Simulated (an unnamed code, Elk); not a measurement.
## Where the states of AgCl lie

```cif
data_structure
_symmetry_space_group_name_H-M 'Cmcm'
_symmetry_Int_Tables_number 63
_cell_length_a 3.7418
_cell_length_b 11.1132
_cell_length_c 3.9240
_cell_angle_alpha 90.000
_cell_angle_beta 90.000
_cell_angle_gamma 90.000
_cell_volume 163.18
loop_
_atom_site_label
_atom_site_type_symbol
_atom_site_symmetry_multiplicity
_atom_site_Wyckoff_symbol
_atom_site_fract_x
_atom_site_fract_y
_atom_site_fract_z
_atom_site_occupancy
Ag1 Ag 4 c 0.00000 0.60344 0.75000 1
Cl1 Cl 4 c 0.50000 0.63455 0.25000 1
```

The runs use the primitive cell with vectors (1.871, -5.557, 0.000), (1.871, 5.557, 0.000), (0.000, 0.000, 3.924) Å, to which the k mesh refers.

Structure from Materials Project entry mp-570858 (possibly hypothetical), not relaxed further.

The calculation used DFT, TB-mBJ exchange potential with LDA correlation, all-electron APW+lo, Dirac cores, scalar-relativistic bands (Elk 11.2.3 with local patches).

Settings: a Γ-centred 8×8×7 k mesh, Fermi–Dirac smearing of 0.0272 eV, R·Kmax = 8 on the mean sphere radius, lmax = 10, no spin polarisation; local orbitals for empty d or f shells were added to the species files; the unnamed code's LAPW agrees with Elk's plain run of this crystal within 0.15 eV in the gap (where the two part, Elk's levels and gaps are left out).

Task: Which of the resolved shells contributes most in the top eV of the valence band?

Result: Ag d, with 63 % of all states there; Cl p follows with 28 %.

Task: Where is the centre of the filled Ag d states between -14 eV and the top of the filled states?

Result: -1.94 eV from the valence-band top.

Task: Tabulate the density of states.

Result: States per eV and cell, averaged over 0.6 eV, from -5.0 to 7.0 eV, with energies (bin centres) from the valence-band top; empty bins are left out. The partial columns, the largest 4 alone, are parts inside the muffin-tin spheres by angular momentum, or the part between the spheres (interstitial), summed over atoms of an element.
```tsv
E (eV)	total	Ag d	Cl p	interstitial	Ag s
-4.8	2.31	0.32	1.13	0.72	0.12
-4.2	7.02	1.43	3.40	1.92	0.15
-3.6	7.01	1.87	3.34	1.63	0.04
-3.1	3.81	1.13	1.79	0.80	0.02
-2.5	4.75	3.82	0.46	0.41	0.02
-1.9	13.97	12.31	0.72	0.81	0.04
-1.3	9.80	7.71	1.35	0.60	0.03
-0.7	5.32	3.37	1.45	0.41	0.03
-0.2	1.36	0.81	0.43	0.10	0.00
2.7	0.04	0.00	0.00	0.02	0.02
3.3	0.21	0.00	0.03	0.08	0.07
3.9	0.50	0.01	0.08	0.18	0.17
4.5	1.50	0.06	0.22	0.54	0.49
5.0	1.52	0.06	0.17	0.56	0.53
5.6	0.97	0.02	0.07	0.38	0.34
6.2	1.50	0.04	0.14	0.61	0.47
6.8	0.72	0.01	0.06	0.32	0.18
```

Wall time with 4 atoms in the input: unnamed code, 1.8 min on one thread (processor not recorded). The unnamed code was a development build.
